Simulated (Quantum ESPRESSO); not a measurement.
BaGaGeH in Quantum ESPRESSO: convergence with k mesh

BaGaGeH:

```
Ba Ge Ga H
1.0
     4.33440    0.00000    0.00000
    -2.16720    3.75370    0.00000
     0.00000    0.00000    5.18950
Ba Ge Ga H
1 1 1 1
Direct
  0.00000 0.00000 0.00000
  0.33333 0.66667 0.44370
  0.66667 0.33333 0.54320
  0.66667 0.33333 0.87300
```

```yaml
Program: Quantum ESPRESSO 7.5
Task: single point
Functional: PBEsol
Potentials_or_basis: PseudoDojo 0.4 SR PBEsol stringent
Cutoff: 1687 eV
Density_cutoff: 6748 eV
k_mesh: 1 × 1 × 1
Occupations: cold, width 0.05 eV
Spin: no spin polarisation
```

These are the settings of the first run; the series varies k mesh, with any setting tied to it.

Hardware: 1 thread of Arm Neoverse V1, on a shared host.

Q: The values tried are 1 × 1 × 1, 2 × 2 × 1, 2 × 2 × 2, 3 × 3 × 2, 4 × 4 × 3, 5 × 5 × 4, 6 × 6 × 4, loosest first. From which on does the pressure stay within 0.1 GPa of the tightest run that finished?

A: From 4 × 4 × 3 on.

```
   k mesh  energy less the tightest run, at zero smearing (meV/atom)  pressure (GPa)  largest force (eV/Å)  gap on the mesh (eV)  SCF cycles  CPU time (s)  peak memory (GiB)
1 × 1 × 1                                                    1964.98           10.25                 3.946                 0.664          10            11               0.15
2 × 2 × 1                                                     446.93           -1.97                 1.561                 0.912           9            17               0.17
2 × 2 × 2                                                     323.97           -0.26                 0.815                 0.164          10            33               0.18
3 × 3 × 2                                                      78.25           -0.90                 0.147                 0.232           9            44                0.2
4 × 4 × 3                                                      17.30           -1.06                 0.116                 0.660           9            66               0.22
5 × 5 × 4                                                       5.00           -1.05                 0.102                 0.248           9           130               0.28
6 × 6 × 4                                                       0.00           -1.04                 0.122                 0.250           9           180               0.33
```

Against the tightest run, the gap on the mesh stays within 0.01 eV from 5 × 5 × 4 on. Not settled before the last step: the energy (to 1 meV/atom), the largest force (to 0.005 eV/Å). Meshes of other sizes hit other points, so gaps and Fermi surfaces needn't settle smoothly. The tightest run that finished is the yardstick and may itself not be fully converged.

Caveat, for the tightest run too: this smearing can shift energies of a crystal with a gap; spin-orbit coupling is left out, which moves the levels of the heavy elements.
